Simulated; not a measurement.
LiGaO₂: distorted cells

The calculation used an electronic-structure code, DFT PBE, scalar-relativistic, plane waves, PAW.

Settings: cutoff 420 eV, Γ-centred mesh 9×9×9 on the computed 4-atom cell, Gaussian smearing of 0.02 eV; no spin polarisation.

Reference cell:

```xyz
4
Lattice="1.4557 0.8404 4.8220 -1.4557 0.8404 4.8220 0.0000 -1.6808 4.8220" Properties=species:S:1:pos:R:3 pbc="T T T"
Li    0.0000    0.0000    0.0000
Ga    0.0000    0.0000    7.2330
O     0.0000    0.0000    3.4964
O     0.0000    0.0000   10.9696
```

Each variant moves atoms of this cell by the vectors given, if any (Å), and then applies a symmetric strain (tensor components, Cartesian axes). The reference cell isn't relaxed at this level. Energies are per atom at zero smearing, counted from the lowest variant. Pressure is positive in compression.

1. strain (xx yy zz yz xz xy, %) -0.65 -0.65 0.85 0.00 0.00 0.00; moves: O3 (0.000, 0.000, -0.212); O4 (0.000, 0.000, 0.212)
2. strain (xx yy zz yz xz xy, %) 3.02 5.58 2.14 -0.82 0.13 0.69; moves: Li1 (0.051, 0.110, -0.056); Ga2 (0.013, -0.108, 0.030); O3 (-0.016, -0.031, -0.036); O4 (-0.048, 0.028, 0.062)
3. no strain; moves: Ga2 (0.041, 0.017, -0.007)
4. strain (xx yy zz yz xz xy, %) 8.32 3.70 2.64 -1.57 2.72 -4.00; moves: Li1 (-0.014, -0.024, 0.000); Ga2 (-0.111, -0.192, 0.000); O3 (0.108, 0.081, 0.041); O4 (0.016, 0.134, -0.041)
5. strain (xx yy zz yz xz xy, %) 0.68 0.68 -2.33 0.00 0.00 0.00; moves: O3 (0.000, 0.000, 0.212); O4 (0.000, 0.000, -0.212)
6. strain (xx yy zz yz xz xy, %) 3.24 3.24 0.24 0.00 0.00 0.00; moves: O3 (0.000, 0.000, -0.212); O4 (0.000, 0.000, 0.212)
7. strain (xx yy zz yz xz xy, %) 1.92 4.63 3.47 3.03 -0.75 4.00; moves: O3 (0.012, 0.012, 0.039); O4 (-0.012, -0.012, -0.039)
8. strain (xx yy zz yz xz xy, %) 0.62 0.62 -5.38 0.00 0.00 0.00; moves: O3 (0.000, 0.000, 0.212); O4 (0.000, 0.000, -0.212)
9. strain (xx yy zz yz xz xy, %) 0.20 0.20 1.70 0.00 0.00 0.00; moves: O3 (0.000, 0.000, -0.042); O4 (0.000, 0.000, 0.042)

```
result  ΔE (meV/atom) P (GPa) largest force (eV/Å) gap on mesh (eV)
     A           54.3   -10.13                  1.07              2.85
     B          277.8    32.91                  5.09              4.42
     C           35.9    -5.40                  0.92              3.19
     D            4.0     6.27                  0.87              4.11
     E          149.3    -3.89                  3.14              2.94
     F            0.0     6.27                  0.44              4.12
     G          153.0   -10.65                  0.92              2.16
     H          140.4     1.03                  2.95              3.10
     I          189.6    13.61                  3.84              3.55
```

Problem. Which variant gave which result?

Solution. A is 7, B is 1, C is 2, D is 9, E is 5, F is 3, G is 4, H is 8, I is 6.

An odd mesh misses points on the zone edge, so a gap read on it can be too wide.

Timing: 9 timed runs behind this (PBE single point; inputs of 4 atoms) took 2.5 to 21 s of wall time each (median 3 s), on one thread (processor not recorded). The program was a development build.
